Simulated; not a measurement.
# InTe: further runs on the relaxed cell, part 2 of 2

This session takes InTe and sets out to compute bands, density of states and charges, compare with the cell as listed and measure the bulk modulus from energies at several volumes.

DFT PBE, scalar-relativistic, plane waves, PAW.

### 8 Volume × 0.91

Input file input.yaml:

```yaml
crystal:
  lattice:
    - [0.0, 3.046097292, 3.046097292]
    - [3.046097292, 0.0, 3.046097292]
    - [3.046097292, 3.046097292, 0.0]
  atoms:
    - { symbol: In, position: [0.0, 0.0, 0.0] }
    - { symbol: Te, position: [0.5, 0.5, 0.5] }
basis:
  ecutwfc: 420
kpoints:
  mp_grid: { grid: [12, 12, 12] }
hamiltonian:
  xc: pbe
scf:
  occupations: { method: gaussian, width: 0.1 }
output:
  forces: true
  stress: true
  eigenvalues: true
```

Started as:

```sh
$ dft run input.yaml --threads 1 --pin off --max-ram 2560MiB --backend cpu --events-out ev --progress --plain --runs-dir out
```

Output (excerpt; [...] marks lines left out):

```text
[...]
SCF converged after 7 iterations
Free energy (F): -12578.321716 eV
[...]
E sigma→0 (E₀):  -12578.319810 eV
Entropy (-TS):   -0.003812 eV (-1.906 meV/atom)
Fermi energy:    10.423372 eV
[...]
--- Forces (eV/Å), atoms counted from 1 ---
  atom   1  In    -0.00000000     0.00000000    -0.00000000
  atom   2  Te     0.00000000    -0.00000000     0.00000000
[...]
--- Stress (GPa, compression-positive) ---
        4.730091       0.000000       0.000000
       -0.000000       4.730091       0.000000
        0.000000      -0.000000       4.730091
  P = ⅓ Tr σ = 4.7301 GPa (47.301 kbar)
--- Band table (eV; the first three rows and the last of 72) ---
  k-point 0: bands = ["-26.7010", "-26.7010", "-26.6972", "-26.6972", "-26.6972", "-4.3295", "-4.3295", "-4.3048", "-4.3048", "-4.3048", "-2.4404", "8.3703", "8.7250", "8.7250", "8.7250", "15.8377", "15.8377", "15.8377", "15.9692"]
[...]
```

Run time: 4.5 s. Hardware: 1 thread of an Arm CPU, shared host; peak memory 0.36 GiB.

### 9 Point at V/V0 = 1.10

Changes to input.yaml since step 8:

```diff
@@ -2,5 +2,5 @@
   lattice:
-    - [0.0, 3.046097292, 3.046097292]
-    - [3.046097292, 0.0, 3.046097292]
-    - [3.046097292, 3.046097292, 0.0]
+    - [0.0, 3.2448468325, 3.2448468325]
+    - [3.2448468325, 0.0, 3.2448468325]
+    - [3.2448468325, 3.2448468325, 0.0]
   atoms:
```

Started as:

```sh
$ dft run input.yaml --threads 1 --pin off --max-ram 2560MiB --backend cpu --events-out ev --progress --plain --runs-dir out
```

Output (excerpt; [...] marks lines left out):

```text
Warning: RAYON_NUM_THREADS=1 ignored (pool sized by the plan → 1); use --threads N
[...]
Pseudopotentials: kind: paw
Pseudopotential: In, paw, valence charge 13, recommended cutoff 420 eV (normal), In.paw
Pseudopotential: Te, paw, valence charge 16, recommended cutoff 420 eV (normal), Te.paw
Functional definition: PBE
[...]
Crystal: 2 atoms, lattice volume = 68.330 Å³
Basis set: ecut = 420 eV, 1363 PW (Γ), exchange–correlation on 64×64×64 points (8 copies of the dense FFT grid, shifted against one another)
Bands: 19, of which v1, the nominal top of the filled ones, is band 15 counted from 1 (14 counted from 0)
Symmetry: 48 space group operations
Space group: Fm-3m (ITA 225), of the structure as read, at distance tolerance 4.1e-5 Å
k-points: 72 of 1728
[...]
SCF iter   1: F=—  HF=-12578.336745 eV  |F-HF|=—  |Δ(HF+E_count)|=         —  Δρ=1.71e-3  dr2=5.07e-3  ethr=1.77e-3  ⟨swp⟩=6.0  Hψ=6997  notcnv=0
[...]
SCF iter   6: F=-12578.333820 eV  HF=-12578.333820 eV  |F-HF|=7.58e-8  |Δ(HF+E_count)|=   4.22e-7  Δρ=1.38e-5  dr2=8.15e-8  ethr=3.45e-10  ⟨swp⟩=4.9  Hψ=7457  notcnv=0
[...]
SCF converged after 6 iterations
Free energy (F): -12578.333820 eV
[...]
E sigma→0 (E₀):  -12578.330740 eV
Entropy (-TS):   -0.006160 eV (-3.080 meV/atom)
Fermi energy:    7.527999 eV
[...]
--- Forces (eV/Å), atoms counted from 1 ---
  atom   1  In    -0.00000000    -0.00000000     0.00000000
  atom   2  Te     0.00000000    -0.00000000    -0.00000000
[...]
--- Stress (GPa, compression-positive) ---
       -2.940880      -0.000000      -0.000000
       -0.000000      -2.940880      -0.000000
        0.000000       0.000000      -2.940880
  P = ⅓ Tr σ = -2.9409 GPa (-29.409 kbar)
--- Band table (eV; the first three rows and the last of 72) ---
  k-point 0: bands = ["-29.0469", "-29.0469", "-29.0466", "-29.0466", "-29.0466", "-6.8630", "-6.8630", "-6.8519", "-6.8519", "-6.8519", "-3.9887", "4.8859", "6.3143", "6.3143", "6.3143", "12.6053", "12.6053", "12.6053", "13.3652"]
[...]
```

Run time: 6 s. Hardware: 1 thread of an Arm CPU, shared host; peak memory 0.38 GiB.

### 10 Point at V/V0 = 0.88

Changes to input.yaml since step 9:

```diff
@@ -2,5 +2,5 @@
   lattice:
-    - [0.0, 3.2448468325, 3.2448468325]
-    - [3.2448468325, 0.0, 3.2448468325]
-    - [3.2448468325, 3.2448468325, 0.0]
+    - [0.0, 3.0122489649, 3.0122489649]
+    - [3.0122489649, 0.0, 3.0122489649]
+    - [3.0122489649, 3.0122489649, 0.0]
   atoms:
```

Started as:

```sh
$ dft run input.yaml --threads 1 --pin off --max-ram 2560MiB --backend cpu --events-out ev --progress --plain --runs-dir out
```

Output (excerpt; [...] marks lines left out):

```text
Warning: RAYON_NUM_THREADS=1 ignored (pool sized by the plan → 1); use --threads N
[...]
Pseudopotentials: kind: paw
Pseudopotential: In, paw, valence charge 13, recommended cutoff 420 eV (normal), In.paw
Pseudopotential: Te, paw, valence charge 16, recommended cutoff 420 eV (normal), Te.paw
Functional definition: PBE
[...]
Crystal: 2 atoms, lattice volume = 54.664 Å³
Basis set: ecut = 420 eV, 1067 PW (Γ), exchange–correlation on 60×60×60 points (8 copies of the dense FFT grid, shifted against one another)
Bands: 19, of which v1, the nominal top of the filled ones, is band 15 counted from 1 (14 counted from 0)
Symmetry: 48 space group operations
Space group: Fm-3m (ITA 225), of the structure as read, at distance tolerance 3.8e-5 Å
k-points: 72 of 1728
[...]
SCF iter   1: F=—  HF=-12578.255315 eV  |F-HF|=—  |Δ(HF+E_count)|=         —  Δρ=1.28e-3  dr2=8.01e-4  ethr=1.77e-3  ⟨swp⟩=5.8  Hψ=6897  notcnv=0
[...]
SCF iter   7: F=-12578.254024 eV  HF=-12578.254024 eV  |F-HF|=1.41e-9  |Δ(HF+E_count)|=   1.03e-7  Δρ=2.11e-6  dr2=1.64e-9  ethr=3.45e-10  ⟨swp⟩=6.7  Hψ=6872  notcnv=0
[...]
SCF converged after 7 iterations
Free energy (F): -12578.254024 eV
[...]
E sigma→0 (E₀):  -12578.252142 eV
Entropy (-TS):   -0.003764 eV (-1.882 meV/atom)
Fermi energy:    10.998197 eV
[...]
--- Forces (eV/Å), atoms counted from 1 ---
  atom   1  In    -0.00000000    -0.00000000    -0.00000000
  atom   2  Te     0.00000000    -0.00000000    -0.00000000
[...]
--- Stress (GPa, compression-positive) ---
        6.971351      -0.000000       0.000000
       -0.000000       6.971351      -0.000000
        0.000000      -0.000000       6.971351
  P = ⅓ Tr σ = 6.9714 GPa (69.714 kbar)
--- Band table (eV; the first three rows and the last of 72) ---
  k-point 0: bands = ["-26.2377", "-26.2377", "-26.2330", "-26.2330", "-26.2330", "-3.8449", "-3.8449", "-3.8174", "-3.8174", "-3.8174", "-2.1459", "9.0770", "9.2039", "9.2039", "9.2039", "16.4631", "16.4631", "16.4631", "16.4845"]
[...]
```

It took 4.4 s on 1 thread of an Arm CPU, shared host; peak memory 0.36 GiB.

### 11 Fit of the equation of state

| volume (Å³/atom) | energy above the lowest point (meV/atom) | pressure (GPa) | gap on the mesh (eV) |
| --- | --- | --- | --- |
| 27.332 | 71.0 | 6.97 | 0.00 |
| 28.264 | 37.2 | 4.73 | 0.00 |
| 29.196 | 15.3 | 2.85 | 0.00 |
| 30.127 | 3.5 | 1.29 | 0.00 |
| 31.059 | 0.0 | 0.00 | 0.00 |
| 31.991 | 3.4 | -1.08 | 0.00 |
| 32.923 | 12.4 | -1.97 | 0.00 |
| 34.165 | 31.7 | -2.94 | 0.00 |

### 12 Outcome

The summary covers parts 1 to 2.

| quantity | value |
| --- | --- |
| gap | none (metal) |
| states at the Fermi level | 1.02 per eV per cell |
| Bader charges | In +0.59, Te -0.59 e |
| listed cell | 14.9 meV/atom above the relaxed cell, 2.8 GPa, gap none (metal) |
| equilibrium volume of the fit | 31.04 Å³/atom |
| bulk modulus | 39 GPa |
| its pressure derivative | 5.2 |

What this shows: It comes out metallic. Of the projected weight within 0.25 eV of the Fermi level, the largest part is Te 5p (47 %) and In 5s (34 %). Charge transfer between the atoms is moderate (Bader charges up to 0.6 e). Held at the listed cell, the crystal is under 2.8 GPa and lies 14.9 meV/atom higher. The fit puts the minimum at 31.04 Å³/atom with B = 39 GPa and B' = 5.2. Spin-orbit coupling is left out, which matters for the bands of Te.
